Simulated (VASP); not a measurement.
A run of VASP 6.6.1:

INCAR

```
PREC     = Accurate       # precision mode
ENCUT    = 520            # plane-wave cutoff, eV
EDIFF    = 1E-6           # SCF threshold, eV
ISMEAR   = 0              # smearing method
SIGMA    = 0.1            # smearing width, eV
LREAL    = False          # projectors in reciprocal space
LASPH    = True           # aspherical terms in the spheres
NELM     = 60             # most SCF steps
ALGO     = Normal         # electronic algorithm
ISIF     = 2              # what is computed and relaxed
LWAVE    = False          # write WAVECAR
LCHARG   = True           # write CHGCAR
GGA      = PE             # functional
LELF     = True           # ELF
LVHAR    = True         
NBANDS   = 14             # bands
```

The input KPOINTS:

```
Automatic mesh
0
Gamma
  12 12 12
```

Contents of POSCAR:

```
ScAl
1.0
    3.3790994156      0.0000000000      0.0000000000
    0.0000000000      3.3790994156      0.0000000000
    0.0000000000      0.0000000000      3.3790994156
Sc Al
1 1
Direct
    0.5000000000      0.5000000000      0.5000000000
    0.0000000000      0.0000000000      0.0000000000
```

Potentials or basis: VASP PAW PBE potentials, release 64 (Sc_sv, Al).

Run with:

```bash
$ cat potpaw_PBE.64/Sc_sv/POTCAR potpaw_PBE.64/Al/POTCAR > POTCAR
$ mpirun -np 1 vasp_std > vasp.out
```

Hardware: 1 thread of Intel(R) Xeon(R) 6975P-C (Granite Rapids), on a shared host.

Q: How long does it take, and how much memory?

A: Run time: 19 s on 1 thread of Intel(R) Xeon(R) 6975P-C (Granite Rapids), with other jobs on the host, peak memory 0.19 GiB. Counts: scf iterations 12, k points 84.
